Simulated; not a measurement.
## Defect calculation, host GeS2

The calculation used DFT PBE+D3(BJ), scalar-relativistic, plane waves, PAW. Run with 420 eV cutoff, 2×2×2 k-mesh, shifted by half a step, Gaussian smearing of 0.01 eV, collinear spin in charge 0, -2 alone.

Host crystal, relaxed:

```
CELL_PARAMETERS angstrom
3.48580 0.00000 0.00000
0.00000 3.48580 0.00000
0.00000 0.00000 10.84329
ATOMIC_POSITIONS crystal
Ge 0.00000 0.00000 0.50000
Ge 0.50000 0.50000 0.00000
S 0.00000 0.50000 0.86866
S 0.00000 0.50000 0.36866
S 0.50000 0.00000 0.63134
S 0.50000 0.00000 0.13134
```

Supercell of 24 atoms, rows in host cell vectors: 0 -2 0; -2 0 0; 0 0 -1. Atoms relax at the host's cell from a start displaced at random by 0.06 Å near the defect, so other minima may exist. The cell is small, so energies carry finite-size errors of tenths of an eV. The host's Kohn–Sham gap is 1.05 eV. Atoms are taken from and returned to the elements' standard states. Charged cells are corrected for image charges with the computed static dielectric tensor (mean 9.5) and aligned with the host's potential at far atoms (alignment terms reach 0.75 eV; the program doubts the alignment in some charges, where it is up to 0.75 eV). No band-filling term is added, and the Fermi level counts from the host's valence band top.

The defect is an interstitial at (0.000, 0.000, 0.000) of the host cell.

| charge | E_f at the valence band top (eV) | over the neutral state (eV) | moment (μB) | largest move (Å) | atoms near the site |
| --- | --- | --- | --- | --- | --- |
| 0 | 2.72 | 0.00 | 1.00 | 1.83 | 1 S at 1.58 Å, 1 Ge at 1.84 Å, 1 S at 2.83 Å, 1 S at 2.93 Å |
| -1 | 3.50 | 0.78 | 0.00 | 1.44 | 1 S at 1.64 Å, 1 Ge at 1.87 Å, 1 Ge at 1.98 Å, 1 S at 2.81 Å, 1 S at 2.92 Å, 1 Ge at 2.98 Å |
| -2 | 5.11 | 2.39 | 1.00 | 1.91 | 1 S at 1.64 Å, 1 Ge at 1.89 Å, 1 Ge at 1.91 Å, 2 S at 2.96 Å |

Among the charges computed the stable one is 0 at the valence band top, changing to -1 at 0.78 eV. In charge -2 the extra carrier would gain by moving to a band edge of the host, so it isn't bound in the gap. Other sites of the defect weren't tried.

Q: Which element is it? Judge by the nearest distance in charge 0 and covalent radii.
A. Cs
B. W
C. Ba
D. Os
E. N

A: E. The nearest neighbour is S at 1.58 Å, and the summed covalent radii with S are 3.20 Å for Ba, 3.49 Å for Cs, 1.76 Å for N, 2.49 Å for Os, 2.67 Å for W, so N fits best. Bonds can miss such sums by a tenth of an ångström or more.

This form isn't the usual stable structure of the compound.

Cost: 4 runs of about 53 core-minutes in all, on Intel Xeon 6975P-C (Granite Rapids) (shared hosts).